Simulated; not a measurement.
HfS: strain energy, fitted

HfS, P-6m2, a = 3.398 Å, c = 3.452 Å. The structure is a Materials Project entry; whether it is the stable form wasn't checked. The program: PBE, PAW, 420 eV, Γ-centred 15×15×12 mesh on 2 atoms, Gaussian smearing 0.10 eV; no spin polarisation. Series: shear of c along a, cell held, atoms relaxed; x is the strain in per cent (engineering shear). y is the free energy over the unstrained cell, V0 = 17.259 Å³/atom. Symmetry makes y even in x.

| x (%) | y (meV/atom) |
| --- | --- |
| 0.0 | 0.00 |
| 1.0 | 0.74 |
| 2.0 | 2.97 |
| 3.0 | 6.68 |
| 4.0 | 11.86 |
| 6.0 | ? |

**Question.** Fit y = c2 x² + c4 x⁴ to the other rows, turn c2 into a modulus, and predict the missing energy.

**Answer.** Least squares on the rows shown. y = 0.74313 x² − 0.00011639 x⁴. In eV per unit strain² c2 is 7.431; this is the shear stiffness (E = ½ C V0 γ²): 2 × 7.431 × 160.2 / (17.259) = 138 GPa. At x = 6.0 the fit asked for gives 26.60 meV/atom. The run gave 26.55 meV/atom, so the fit is 0.05 meV/atom too high, a small miss on the scale of the series. The form still works here, 50 % of the fitted range beyond its end.

Spin–orbit coupling is left out, which can shift energies with elements as heavy as these.

Wall times with 2 atoms in the input, where recorded: PBE single point, 16 s; PBE relaxation (5 runs), 78 s to 2 min each. They ran on one thread (processor not recorded). Each time covers all that its run computed. The program was a development build.
